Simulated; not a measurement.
A (110) slab of YAu (Pm-3m (No. 221)), 5 planes, outer planes YAu (top) and YAu (bottom), with 10 atoms (Y5Au5) in a surface cell of A = 17.820 Å², as cut from the bulk:

```xyz
10
Lattice="3.5497 0.0000 0.0000 0.0000 5.0200 0.0000 0.0000 0.0000 25.0401" Properties=species:S:1:pos:R:3 pbc="T T T"
Y     1.7748    0.0000    7.5000
Au    0.0000    2.5100    7.5000
Y     1.7748    2.5100   10.0100
Au    0.0000    0.0000   10.0100
Y     1.7748    0.0000   12.5200
Au    0.0000    2.5100   12.5200
Y     1.7748    2.5100   15.0300
Au    0.0000    0.0000   15.0300
Y     1.7748    0.0000   17.5401
Au    0.0000    2.5100   17.5401
```

Level of theory: DFT PBEsol, scalar-relativistic, plane waves, PAW. Settings: cutoff 420 eV, Γ-centred mesh 10×7×1 on the computed 10-atom cell, Gaussian smearing of 0.10 eV; no spin polarisation. The cell repeats along c with a dipole correction in the vacuum.

Against the same 10 atoms in the bulk, the slab as cut lies 2.593 eV higher and the relaxed slab 2.448 eV higher.

**Question.** Work out the surface energy before and after relaxation.

**Answer.** The slab has two faces, so γ = (E_slab − N·E_bulk)/(2A), the mean of both. As cut: 2.593/(2 × 17.820) = 0.0728 eV/Å², and 1 eV/Å² = 16.02 J/m², so γ = 1.17 J/m². Relaxed: 2.448/(2 × 17.820) = 0.0687 eV/Å² = 1.10 J/m². Relaxation recovers 6 % of the cost of cutting.

**Question.** What is the ideal work of this cut, per area?

**Answer.** Griffith's ideal work is 2γ: 2.33 J/m² if the new faces stay rigid, 2.20 J/m² if they relax. One thickness was run, 5 planes, so γ can still shift with it.

Wall time of the runs, where recorded: PBEsol cell relaxation (2 atoms), 12 s on one thread of Arm Neoverse V2; PBEsol single point (2 runs, 2 to 10 atoms), 3.7 s to 2 min each on one thread (processor not recorded); PBEsol relaxation (10 atoms), 9.1 min on one thread (processor not recorded). Each time covers all that its run computed. Some hosts were shared with other jobs. The program was a development build.
